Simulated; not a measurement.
Calculated O-17 NMR of the central transition for CaH₂O₂

Cell: a Materials Project structure (computed, not necessarily an observed phase), taken as it stands.

Space group P2_1/c (No. 14); a = 5.3953, b = 6.0390, c = 5.9524 Å, β = 104.64°.

| site | Wyckoff | site symmetry | x | y | z |
| --- | --- | --- | --- | --- | --- |
| Ca | 4e | 1 | 0.3143 | 0.4298 | 0.6876 |
| H5 | 4e | 1 | 0.1315 | 0.9974 | 0.7001 |
| H9 | 4e | 1 | 0.2214 | 0.7216 | 0.9201 |
| O13 | 4e | 1 | 0.0737 | 0.1217 | 0.7768 |
| O17 | 4e | 1 | 0.4047 | 0.7385 | 0.9939 |

One atom of each set is listed.

Level of theory: DFT, PBE, plane waves and PAW, scalar-relativistic, 420 eV cutoff, Γ-centred 4×4×4 k-points, Fermi–Dirac smearing 0.02 eV.

O-17 has I = 5/2 and Q = -25.58 mb (Pyykkö 2018); at 18.8 T its Larmor frequency is ν₀ = 108.6 MHz. Only the quadrupole interaction is simulated: positions count from each site's isotropic chemical shift, and J coupling is left out, as are shift anisotropy and dipolar coupling, which fast spinning averages.

Simulated pattern of one O site (fast magic-angle spinning, Gaussian broadening 0.3 kHz):

| offset (kHz) | height |
| --- | --- |
| -6.315 | 0 |
| -6.057 | 4 |
| -5.800 | 7 |
| -5.543 | 7 |
| -5.285 | 7 |
| -5.028 | 8 |
| -4.771 | 8 |
| -4.514 | 8 |
| -4.256 | 10 |
| -3.999 | 35 |
| -3.742 | 82 |
| -3.485 | 78 |
| -3.227 | 59 |
| -2.970 | 53 |
| -2.713 | 50 |
| -2.456 | 50 |
| -2.198 | 51 |
| -1.941 | 53 |
| -1.684 | 59 |
| -1.427 | 71 |
| -1.169 | 100 |
| -0.912 | 94 |
| -0.655 | 33 |
| -0.397 | 2 |

Question: Which |C_Q| and η does the pattern imply?

Answer: The pattern spans 5.39 kHz before broadening and its centre of gravity is at -2.44 kHz, which fixes P_Q; the places of the horns and steps fix η. That gives P_Q = 6.64 MHz, |C_Q| = 6.63 MHz and η = 0.11, the values that the calculation gives site O17 (1 H at 0.98 Å; also 4 Ca at 2.34–2.57 Å). The other sites have |C_Q| = 7.95 MHz. The sign of C_Q can't be read from the pattern.

At O17 V_zz points along its bond to H (within 3°).

The largest force is 0.3 eV/Å, so the atoms aren't at the calculated equilibrium and relaxing them would move these values.

Time and hardware: a run of the calculation behind this (20 atoms in its input) needed 26 s of wall time on one thread of Intel Xeon Platinum 8375C (Ice Lake). The command was `dft run input.yaml --threads 1 --pin off --max-ram 2560MiB --backend cpu --events-out ev --progress --plain --runs-dir out`. The host was shared, and the program was a development build.
